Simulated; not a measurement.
# NiSi: the cost of one run

Program: an electronic-structure code. Level of theory: DFT PBE, scalar-relativistic, plane waves, PAW. These are calculated values, not measurements.

3 further runs of the same task are left out: 3 set aside as unsound or not needed.

**1. The system as given**

Symmetry: Pmmn, No. 59, orthorhombic system. The conventional cell has a = 3.027 Å, b = 3.273 Å, c = 4.698 Å, α = 90.00°, β = 90.00°, γ = 90.00°. Si (site symmetry mm2) is surrounded by 6 Ni at 2.34 to 2.40 Å and 4 Si at 2.68 Å. Ni (site symmetry mm2) has 6 Si at 2.34 to 2.40 Å and 4 Ni at 2.67 Å as nearest neighbours.

Structure file:

```xyz
4
Lattice="3.0266 0.0000 0.0000 0.0000 3.2735 0.0000 0.0000 0.0000 4.6978" Properties=species:S:1:pos:R:3 pbc="T T T"
Si    1.5133    1.6367    3.9569
Si    0.0000    0.0000    0.7408
Ni    1.5133    1.6367    1.6171
Ni    0.0000    0.0000    3.0807
```

The cell is the deposited one, not relaxed. At PBE, an earlier run found 1.04 GPa for this cell of 11.636 Å³/atom (12×10×8 mesh), metallic, no moment left.

**2. Bands on a fine mesh, Fermi surface**

The input, input.yaml:

```yaml
crystal:
  lattice:
    - [3.0266196193, 0.0, 0.0]
    - [0.0, 3.2734995883, 0.0]
    - [0.0, 0.0, 4.697759409]
  atoms:
    - { symbol: Si, position: [0.5, 0.5, 0.8423] }
    - { symbol: Si, position: [0.0, 0.0, 0.1577] }
    - { symbol: Ni, position: [0.5, 0.5, 0.34422] }
    - { symbol: Ni, position: [0.0, 0.0, 0.65578] }
basis:
  ecutwfc: 420
  ecutrho_ratio: 4
kpoints:
  mp_grid: { grid: [12, 10, 8] }
hamiltonian:
  xc: pbe
scf:
  occupations: { method: gaussian, width: 0.05 }
output:
  forces: true
  stress: true
  eigenvalues: true
  eigenstates:
    nscf_kmesh: { grid: [14, 14, 10] }
    de_dk: true
    e_range: [-2.5, 2.5]
  write_density: true
  write_potential: true
  elf: true
  volumetric_format: npy
```

Launch:

```bash
$ dft run input.yaml --threads 4 --pin off --max-ram 9216MiB --backend cpu --events-out ev --progress --plain --runs-dir out
```

**Question.** How long does this run take on 4 threads of AMD EPYC (Zen 3), shared host, and how much memory does it need?

About 16 s, with a peak of 0.63 GiB.
